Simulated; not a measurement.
ZnNi under changes of volume

One of the cells (12.190 Å³/atom); the others are scaled copies at fixed shape and fractional positions:

```
CELL_PARAMETERS angstrom
2.75418 0.00000 0.00000
0.00000 2.75418 0.00000
0.00000 0.00000 3.21400
ATOMIC_POSITIONS crystal
Zn 0.50000 0.50000 0.50000
Ni 0.00000 0.00000 0.00000
```

- Program: an electronic-structure code
- Functional: LDA
- Potentials or basis: all-electron LAPW, scalar-relativistic
- Cutoff: 324 eV (chosen from the basis error)
- Basis error allowed: 0.0005 eV/atom
- k mesh: 10 × 10 × 8
- Occupations: fermi-dirac, width 0.1 eV
- Spin: collinear spin, ferromagnetic start
- Starting moments: [0.0, 1.0] μB
- Hubbard terms: Ni d U = 3.5 eV

```tsv
volume (Å³/atom)	energy over the lowest point (meV/atom)	pressure (GPa)
11.459	0.00	-8.1
11.702	?	?
11.946	33.95	-13.9
12.190	57.00	-16.3
12.434	83.43	-18.3
12.678	112.82	-20.1
12.921	144.77	-21.7
```

What does the run at 11.702 Å³/atom give?

Energy over the lowest point 14.76 meV/atom; pressure -11.2 GPa.

Worked out: A Birch-Murnaghan fit of order 3 (a polynomial in V^(-2/3)) to the other rows has no minimum within the range. It gives 14.78 meV/atom at 11.702 Å³/atom, against the run's 14.76, and -dE/dV = -11.2 GPa, against -11.2.

Energies are extrapolated to zero smearing.

Caveats: the magnetic state may not be the lowest; U is the effective U less J, on atomic orbitals that reach past the spheres; the U is typed as a test and isn't derived for this compound; the starting moments weren't kept.

Run times: 7 timed runs behind this (LDA+U single point; inputs of 2 atoms) needed 26 to 27 s of wall time each (median 27 s), on 2 threads of Intel Xeon 6975P-C (Granite Rapids). Launch command: `dft run input.yaml --threads 2 --pin off --max-ram 6144MiB --backend cpu --events-out ev --progress --plain --runs-dir out`. The hosts were shared, and the program was a development build.
